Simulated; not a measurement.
# AlGa3N4: the cost of one run

Computed with an electronic-structure code (DFT PBE, scalar-relativistic, plane waves, PAW, unless a step's input says otherwise).

## (1) The structure to begin with

It takes space group P-43m (No. 215, cubic). Conventional cell: a = 4.472 Å, b = 4.472 Å, c = 4.472 Å, α = 90.00°, β = 90.00°, γ = 90.00°. Around Al (site symmetry -43m) lie 4 N at 1.89 Å. Ga (site symmetry -42m) is surrounded by 4 N at 1.95 Å. N (site symmetry 3m) has 1 Al at 1.89 Å and 3 Ga at 1.95 Å as nearest neighbours.

As a file:

```xyz
16
Lattice="-4.4717 4.4717 0.0000 0.0000 4.4717 -4.4717 -4.4717 0.0000 -4.4717" Properties=species:S:1:pos:R:3 pbc="T T T"
Al   -4.4717    4.4717   -4.4717
Al    0.0000    0.0000    0.0000
Ga   -2.2358    2.2358    0.0000
Ga   -2.2358    2.2358   -4.4717
Ga   -2.2358    4.4717   -2.2358
Ga   -2.2358    0.0000   -2.2358
Ga    0.0000    2.2358   -2.2358
Ga   -4.4717    2.2358   -2.2358
N    -5.5641    3.3793   -3.3793
N    -1.0924    3.3793   -3.3793
N    -5.5641    5.5641   -5.5641
N    -1.0924    1.0924   -1.0924
N    -3.3793    3.3793   -5.5641
N    -3.3793    3.3793   -1.0924
N    -3.3793    5.5641   -3.3793
N    -3.3793    1.0924   -3.3793
```

It goes back to an entry of the Materials Project, which need not be the stable form.

No relaxation comes first: the listed cell is the starting point.

## (2) Reference: the perfect supercell

input.yaml

```yaml
crystal:
  lattice:
    - [-4.47168536, 4.47168536, 0.0]
    - [0.0, 4.47168536, -4.47168536]
    - [-4.47168536, 0.0, -4.47168536]
  atoms:
    - { symbol: Al, position: [0.5, 0.5, 0.5] }
    - { symbol: Al, position: [0.0, 0.0, 0.0] }
    - { symbol: Ga, position: [0.5, 0.0, 0.0] }
    - { symbol: Ga, position: [0.0, 0.5, 0.5] }
    - { symbol: Ga, position: [0.5, 0.5, 0.0] }
    - { symbol: Ga, position: [0.0, 0.0, 0.5] }
    - { symbol: Ga, position: [0.0, 0.5, 0.0] }
    - { symbol: Ga, position: [0.5, 0.0, 0.5] }
    - { symbol: "N", position: [0.62214279, 0.13357163, 0.62214279] }
    - { symbol: "N", position: [0.12214279, 0.63357163, 0.12214279] }
    - { symbol: "N", position: [0.62214279, 0.62214279, 0.62214279] }
    - { symbol: "N", position: [0.12214279, 0.12214279, 0.12214279] }
    - { symbol: "N", position: [0.13357163, 0.62214279, 0.62214279] }
    - { symbol: "N", position: [0.63357163, 0.12214279, 0.12214279] }
    - { symbol: "N", position: [0.62214279, 0.62214279, 0.13357163] }
    - { symbol: "N", position: [0.12214279, 0.12214279, 0.63357163] }
  symmetry: { detect: false }
basis:
  ecutwfc: 420
kpoints:
  mp_grid: { grid: [2, 2, 2], shift: [0.5, 0.5, 0.5] }
hamiltonian:
  xc: pbe
scf:
  occupations: { method: gaussian, width: 0.1 }
output:
  forces: true
  stress: true
  eigenvalues: true
```

On the command line:

```sh
$ dft run input.yaml --threads 4 --pin off --max-ram 5120MiB --backend cpu --events-out ev --progress --plain --runs-dir out
```

**Question.** How long does this run take on 4 threads of Intel Xeon Platinum 8488C (Sapphire Rapids), shared host, and how much memory does it need?

About 2.2 s, with a peak of 0.61 GiB.
